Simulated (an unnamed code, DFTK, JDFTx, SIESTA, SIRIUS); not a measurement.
**Programs and potentials compared: the bulk modulus of 8 crystals**

The same calculation (PBEsol, Γ-centred k mesh with a spacing near 0.25 Å⁻¹, Fermi-Dirac smearing of 0.05 eV, no spin-orbit coupling) was run on each cell with:

- A: unnamed-code LAPW, all-electron LAPW, scalar-relativistic
- B: SIRIUS, all-electron FP-LAPW
- C: DFTK, dojo.nc.sr.pbesol.v0_4_1.standard.upf (PBEsol), cutoffs 653 to 1197 eV
- D: JDFTx, PseudoDojo-SR-PBEsol-0.4.1-standard with smoothed tails, cutoffs 490 to 1197 eV
- E: SIESTA, PseudoDojo 0.4 standard (PBEsol files), converted to PSML, in atomic orbitals (DZP)

Moduli come from Birch-Murnaghan fits over scaled cells with fixed shape and fractions. Not every cell is the stable form of its formula. Spin polarisation and spin-orbit coupling are off unless named.

```csv
crystal,A (GPa),B (GPa),C (GPa),D (GPa),E (GPa)
NaI (Fm-3m),17.01,17.53,17.32,17.24,18.23
KCl (Fm-3m),18.44,18.42,18.45,18.46,18.81
NaF (Fm-3m),48.46,48.97,48.53,48.53,51.38
Si (Fd-3m),93.63,93.58,93.40,93.37,91.21
ScF3 (Pm-3m),96.33,96.24,96.64,96.64,93.78
CaO (Fm-3m),115.42,115.76,115.63,115.61,118.44
GaN (F-43m),188.30,188.53,187.73,187.72,190.45
RuSi (Pm-3m),278.55,279.59,278.30,278.30,270.93
```

Against the mean of the all-electron results, the mean absolute deviation is C 0.25, D 0.25, E 3.09 %. The largest single deviation is +5.56 %, for NaI in E. The figures use the values as printed. The all-electron reference has errors of its own basis, so a deviation may be partly its. The functional is the same throughout, so these differences measure potentials, basis sets and numerical settings.

Timing: PBEsol equation of state in the unnamed code (8 runs), 25 s to 4.3 min each on 1 to 2 threads. The hosts were shared, and the unnamed code was a development build.
